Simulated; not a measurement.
# CaH2O2 single point

input.yaml

```yaml
crystal:
  lattice:
    - [3.6020288, 0.0, 0.0]
    - [-1.8010144, 3.11945329, 0.0]
    - [0.0, 0.0, 4.92882793]
  atoms:
    - { symbol: O, position: [0.3333, 0.6667, 0.7659] }
    - { symbol: O, position: [0.6667, 0.3333, 0.2341] }
    - { symbol: H, position: [0.3333, 0.6667, 0.5715] }
    - { symbol: H, position: [0.6667, 0.3333, 0.4285] }
    - { symbol: Ca, position: [0.0, 0.0, 0.0] }
  symmetry: { tolerance: 0.0003 }
kpoints:
  mp_grid: { grid: [8, 8, 5], shift: [0, 0, 0] }
magnetization:
  spin_polarized: false
scf:
  occupations: { method: fermi_dirac }
  lower_state_search: "off"
  max_iter: 200
hamiltonian:
  pseudopotentials: { kind: paw }
  xc: pbe
basis:
  ecutwfc: 420
  fft_grid_basis: typed
output:
  forces: true
  stress: true
  eigenvalues: true
  bader: true
  populations: true
  elf: true
  write_potential: true
  volumetric_format: npy
  dos:
    e_range: [-12, 8]
    de: 0.05
    projected: { site_lists: { Ca: [Ca], H: [H], O: [O] } }
checkpoint:
  read: saved_state
```

The saved state is an earlier solution for the same cell, perhaps on another mesh. 

Excerpt of what it printed:

```
Warning: the atoms were moved onto the symmetric positions of the space group found under crystal.symmetry.tolerance 3.0e-4 (fractional; no operation is sought that the atoms, as they stand in a round, miss by more than twice it, and no atom is moved by as much as it), and the run uses the moved positions.
Pseudopotentials: kind: paw
Pseudopotential: O, paw, valence charge 6, recommended cutoff 420 eV (normal), O.paw
Pseudopotential: H, paw, valence charge 1, recommended cutoff 420 eV (normal), H.paw
Pseudopotential: Ca, paw, valence charge 10, recommended cutoff 420 eV (normal), Ca.paw
Functional definition: PBE
  exchange = pbe_x(kappa = kappa, mu = beta*pi^2/3)
  correlation = pbe_c(beta = beta)
Crystal: 5 atoms, lattice volume = 55.382 Å³
Basis set: ecut = 420 eV, 1061 PW (Γ), exchange–correlation on 50×50×72 points (8 copies of the dense FFT grid, shifted against one another)
Bands: 17, of which v1, the nominal top of the filled ones, is band 12 counted from 1 (11 counted from 0)
Symmetry: 12 space group operations
Space group: P-3m1 (ITA 164), of the structure as read, at distance tolerance 1.1e-3 Å
k-points: 40 of 320
Initial density: read from a saved state, or passed on in memory by an earlier SCF of this step, an earlier step, the calling program or the single point that the run made first
Functional: x = pbe(κ = 0.804, μ = 0.2195), c = pbe(β = 0.0667)
Free energy (F): -2987.9532 eV
Harris-Foulkes:  -2987.9532 eV  (|F-HF|=3.79e-8)
Internal energy: -2987.9532 eV  (E = F + TS)
E sigma→0 (E₀):  -2987.9532 eV
Fermi energy:    5.0604 eV
--- Per-component energies (eV) ---
  E_band       = -209.3113
  E_kinetic    = 659.5064
  E_local      = -1681.2077  (includes V_loc(G=0)·N_el)
  E_nonlocal   = 163.3035
  E_hartree    = 585.8958
  E_xc         = -304.1930
  E_vxc        = -384.4204  (∫ρ·V_xc dr)
  E_paw        = -1176.4490  (= ΣΔE_a)
  E_vpaw       = -138.2874  (= ΣTr[D̂ρ^β])
  E_aug_tail   = 0.0024  (compensation charges beyond the density's cutoff)
  E_ewald      = -1234.8116
  E_smearing   =  0.0000  (= −TS)
--- Forces (eV/Å), atoms counted from 1 ---
  atom   1  O      0.0000     0.0000     0.6590
  atom   2  O      0.0000     0.0000    -0.6590
  atom   3  H      0.0000     0.0000    -0.6165
  atom   4  H      0.0000     0.0000     0.6165
  atom   5  Ca     0.0000     0.0000     0.0000
--- Stress (GPa, compression-positive) ---
        0.6989       0.0000       0.0000
        0.0000       0.6989       0.0000
        0.0000       0.0000       3.7820
  P = ⅓ Tr σ = 1.7266 GPa (17.266 kbar)
--- Löwdin populations: 5 sites ---
  site symbol       q [e]
     0      O      7.0442
     1      O      7.0442
     2      H      0.6397
     3      H      0.6397
     4     Ca      8.3015
  spilling = 0.0138 (of n_electrons = 24.0000)
--- Bader charges: 5 sites ---
  site symbol  charge [e]  shift [e]
     0      O     -1.3338     0.0025
     1      O     -1.3338     0.0025
     2      H      0.5386     0.0022
     3      H      0.5386     0.0022
     4     Ca      1.5906     0.0006
```

Origin: a database entry at a rescaled volume.

Timing: the run behind this (5 atoms in its input) took 53 s of wall time on one thread (processor not recorded). The program was a development build.
